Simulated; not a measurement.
## A point defect in WS2

The calculation used DFT PBE, scalar-relativistic, plane waves, PAW. Settings: 420 eV cutoff, 2×2×2 k-mesh, shifted by half a step, Gaussian smearing of 0.01 eV, collinear spin in charge +1, -1 alone.

Host crystal, relaxed:

```xyz
3
Lattice="1.5939 0.9202 7.4744 -1.5939 0.9202 7.4744 0.0000 -1.8404 7.4744" Properties=species:S:1:pos:R:3 pbc="T T T"
W     0.0000    0.0000    0.0152
S     0.0000    0.0000    9.0607
S     0.0000    0.0000    5.9186
```

Supercell of 39 atoms, rows in host cell vectors: 2 -2 -1; -2 -1 2; -1 2 -2. Atoms relax at the host's cell from a start displaced at random by 0.05 Å near the defect, so other minima may exist. The cell is small, so energies carry finite-size errors of tenths of an eV. The host's Kohn–Sham gap is 1.64 eV. Atoms are taken from and returned to the elements' standard states. Charged cells are corrected for image charges with the computed static dielectric tensor (mean 8.8) and aligned with the host's potential at far atoms (alignment terms reach 0.23 eV; the program doubts the alignment in some charges, where it is up to 0.23 eV). No band-filling term is added, and the Fermi level counts from the host's valence band top.

Spin-orbit coupling is left out, which matters for the bands and energies of heavy elements. Starting moments were lost in some runs.

The defect is a foreign atom on a S site at (0.404, 0.404, 0.404) of the host cell.

| charge | E_f at the valence band top (eV) | over the neutral state (eV) | moment (μB) | largest move (Å) | atoms near the site |
| --- | --- | --- | --- | --- | --- |
| +1 | 0.84 | 0.43 | 0.50 | 0.19 | 3 W at 2.55 Å |
| 0 | 0.41 | 0.00 | 0.00 | 0.19 | 3 W at 2.55 Å |
| -1 | 2.44 | 2.03 | 0.00 | 0.20 | 3 W at 2.56 Å |

Among the charges computed the stable one is 0 at the valence band top and stays so across the gap. In charge +1, -1 the extra carrier would gain by moving to a band edge of the host, so it isn't bound in the gap. In charge +1, -1 the cell has partly filled bands: a level of the defect may be part filled, the carrier may sit in the host's bands, or levels may cross between the k points, so transitions that involve it are doubtful. Other sites of the defect weren't tried. Fractional moments come from partly filled bands of the small cell.

Which element is it? Judge by the nearest distance in charge 0 and covalent radii.
A. Pb
B. Ti
C. Se
D. V
E. Ta

C. The nearest neighbour is W at 2.55 Å, and the summed covalent radii with W are 3.08 Å for Pb, 2.82 Å for Se, 3.32 Å for Ta, 3.22 Å for Ti, 3.15 Å for V, so Se fits best. Bonds can miss such sums by a tenth of an ångström or more.

This form isn't the usual stable structure of the compound.

Run times: 7 of the runs behind this took 3.5 s to 14 min of wall time each (median 25 s), on 1 to 10 threads of various Arm Neoverse and Intel Xeon processors (where recorded). Of these: PBE single point, 8.5 s on 4 threads; PBE relaxation (3 runs), 2.9 to 14 min each on 4 threads. Launch command of the longest: `dft run input.yaml --threads 4 --pin off --max-ram 10240MiB --backend cpu --events-out ev --progress --plain --runs-dir out`. The times give a sense of scale, and aren't a controlled comparison. Some machines were shared, and the program was a development build.
